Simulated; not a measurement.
# Run times of several calculations on LaF3

Cell: 8 atoms, space group P6_3/mmc, a = 4.148 Å, b = 4.148 Å, c = 7.354 Å, α = 90.00°, β = 90.00°, γ = 120.00°.

All runs are DFT with the program on 1 thread of Arm Neoverse V1 (aarch64; 8 cores open to the job, memory cap 3.0 GiB, no GPU), a shared host.

(1) Rank the runs by wall time, shortest first.
A. core holes on 3 sites, PBE, 420 eV, 3×3×3 k-points, fixed occupations, 24 atoms
B. dielectric tensor by linear response, PBE, 420 eV, 5×5×3 k-points, fixed occupations
C. relaxation of the ions, PBE, 420 eV, 5×5×3 k-points, smearing 0.02 eV

Answers

(1) C (14 s, 0.45 GiB), B (71 s, 0.67 GiB), A (3.3 min, 0.73 GiB).
